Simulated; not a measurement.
# BaTiO₃, settings compared

The command:

```bash
dft run input.yaml --threads 1 --pin off --max-ram 2560MiB --backend cpu --events-out ev --progress --plain --runs-dir out
```

input.yaml:

```yaml
crystal:
  lattice:
    - [4.03336596, 0.0, 0.0]
    - [0.0, 8.06673191, 0.0]
    - [0.0, 0.0, 4.03336596]
  atoms:
    - { symbol: Ba, position: [0.5, 0.25, 0.5] }
    - { symbol: Ba, position: [0.5, 0.75, 0.5] }
    - { symbol: Ti, position: [0.0, 0.0, 0.0] }
    - { symbol: Ti, position: [0.0, 0.5, 0.0] }
    - { symbol: O, position: [0.5, 0.0, 0.0] }
    - { symbol: O, position: [0.5, 0.5, 0.0] }
    - { symbol: O, position: [0.0, 0.25, 0.0] }
    - { symbol: O, position: [0.0, 0.75, 0.0] }
    - { symbol: O, position: [0.0, 0.0, 0.5] }
    - { symbol: O, position: [0.0, 0.5, 0.5] }
  symmetry: { tolerance: 0.0003 }
kpoints:
  mp_grid: { grid: [5, 3, 5], shift: [0, 0, 0] }
magnetization:
  spin_polarized: false
scf:
  occupations: { method: fermi_dirac }
hamiltonian:
  pseudopotentials: { kind: paw }
  xc: r2scan
basis:
  ecutwfc: 500
output:
  forces: true
  stress: true
  eigenvalues: true
  write_density: true
  write_potential: true
  elf: true
  volumetric_format: npy
```

Origin of the cell: a database entry, scaled a little.

The smearing width isn't typed, so it takes its default of 0.1 eV.

Output of this run (shortened):

```
Pseudopotentials: kind: paw
Pseudopotential: Ba, paw, valence charge 10, recommended cutoff 500 eV (meta_gga), Ba.paw
Pseudopotential: Ti, paw, valence charge 12, recommended cutoff 500 eV (meta_gga), Ti.paw
Pseudopotential: O, paw, valence charge 6, recommended cutoff 500 eV (meta_gga), O.paw
Functional definition: r2SCAN
  exchange = r2scan_x(k0 = k0, k1 = k1, a1 = a1)
  correlation = r2scan_c
Crystal: 10 atoms, lattice volume = 131.230 Å³
Basis set: ecut = 500 eV, 3397 PW (Γ), exchange–correlation on 120×240×120 points (64 copies of the dense FFT grid, shifted against one another)
Bands: 50, of which v1, the nominal top of the filled ones, is band 40 counted from 1 (39 counted from 0)
Symmetry: 32 space group operations
[… 11 lines left out …]
Initial density: superposition of atomic densities (neutral atoms: chi_scale 0, normalization atom), corrected by the library's trained network
Functional: x = r2scan, c = r2scan; τ floored in thin density (d = 2e-4 eV/Å³)
SCF iter   1: F=—  HF=-20367.356049 eV  Δρ=2.21e-2  dr2=8.18e-1  dr2_τ=4.62e-1
SCF iter   2: F=—  HF=-20367.540747 eV  Δρ=1.19e-2  dr2=1.18e-1  dr2_τ=4.56e-2  defer=20
SCF iter   3: F=—  HF=-20367.525064 eV  Δρ=3.67e-3  dr2=1.22e-2  dr2_τ=8.84e-4  defer=20
SCF iter   4: F=—  HF=-20367.523335 eV  Δρ=1.54e-3  dr2=2.28e-3  dr2_τ=3.52e-4  defer=20
SCF iter   5: F=—  HF=-20367.523015 eV  Δρ=3.20e-4  dr2=1.05e-4  dr2_τ=8.53e-6  defer=20
SCF iter   6: F=—  HF=-20367.523021 eV  Δρ=8.14e-5  dr2=9.85e-6  dr2_τ=7.04e-7  defer=20
SCF iter   7: F=—  HF=-20367.523033 eV  Δρ=4.24e-5  dr2=2.06e-6  dr2_τ=2.44e-7  defer=20
SCF iter   8: F=—  HF=-20367.523032 eV  Δρ=9.40e-6  dr2=1.22e-7  dr2_τ=1.17e-8  defer=20
SCF iter   9: F=-20367.523032 eV  HF=-20367.523032 eV  Δρ=9.54e-7  dr2=6.33e-10  dr2_τ=1.42e-10
SCF 1 converged in 9 iterations: F = -20367.523032 eV  dr2 = 6.33e-10
SCF converged after 9 iterations
Free energy (F): -20367.523032 eV
Harris-Foulkes:  -20367.523032 eV  (|F-HF|=3.42e-10)
Internal energy: -20367.523009 eV  (E = F + TS)
E sigma→0 (E₀):  -20367.523021 eV
Entropy (-TS):   -0.000023 eV (-0.002 meV/atom)
Fermi energy:    10.740766 eV
--- Per-component energies (eV) ---
  E_band       = -375.007529
  E_kinetic    = 1941.060066
  E_local      = -4238.193624  (includes V_loc(G=0)·N_el)
  E_nonlocal   = 398.152352
  E_hartree    = 1648.422361
  E_xc         = -949.122732
  E_vxc        = -1206.389340  (∫ρ·V_xc dr)
  E_paw        = -13568.722281  (= ΣΔE_a)
  E_vpaw       = -640.025820  (= ΣTr[D̂ρ^β])
  E_aug_tail   = 0.005813  (compensation charges beyond the density's cutoff)
  E_vtau       = 73.538661  (kinetic-family band-sum trace: ∫τ·v_τ [+ j·A + Jᵃ·Aᵃ] dr)
  E_ewald      = -5598.567235
  E_core_change = -0.557728  (= ΣΔE_core)
  E_smearing   = -0.000023  (= −TS)
  Σ components = -20367.523032   (vs F -20367.523032, Δ=0.00e0)
--- Forces (eV/Å), atoms counted from 1 ---
  atom   1  Ba     0.000000    -0.000000     0.000000
[… 4 lines left out …]
  atom   6  O      0.000000    -0.000000    -0.000000
  atom   7  O      0.000000     0.000000     0.000000
  atom   8  O      0.000000     0.000000     0.000000
  atom   9  O      0.000000     0.000000     0.000000
  atom  10  O      0.000000     0.000000    -0.000000
  max |Σ_I F_I| component: 0.0 eV/Å
--- Stress (GPa, compression-positive) ---
       -4.968825       0.000000       0.000000
        0.000000      -4.983253      -0.000000
        0.000000      -0.000000      -4.968825
  P = ⅓ Tr σ = -4.9736 GPa (-49.736 kbar)
```

The same input was run again with these changes:

1. `accuracy` default → high
2. `scf.mixing.algorithm` default → broyden; `scf.mixing.beta` default → 0.9; `scf.mixing.ndim` default → 2; `scf.occupations.width` default → 0.001
3. `basis.ecutwfc` 500 → "44.1 Ry"; `scf.algorithm` default → density_mixing
4. `basis.ecutwfc` 500 → "400 K"; `scf.max_iter` default → 100

| run | end | SCF iterations | P (GPa) | max force component (eV/Å) | moment (μB) | ΔE(σ→0) (meV/atom) |
| --- | --- | --- | --- | --- | --- | --- |
| base | converged | 9 | -4.97 | 0.000 | – | 0 |
| 1 | converged | 10 | -4.97 | 0.000 | – | 0.00 |
| 2 | converged | 10 | -4.97 | 0.000 | – | 0.00 |
| 3 | converged | 9 | -4.97 | 0.000 | – | -1.78 |
| 4 | input refused | 0 | – | – | – | – |

Energies are compared only where functional, datasets, charge and starting cell are the same.

The base run took 8.1 s on 1 thread of Intel(R) Xeon(R) 6975P-C (Granite Rapids) (shared host), peak memory 0.71 GiB, from the program's own first density.
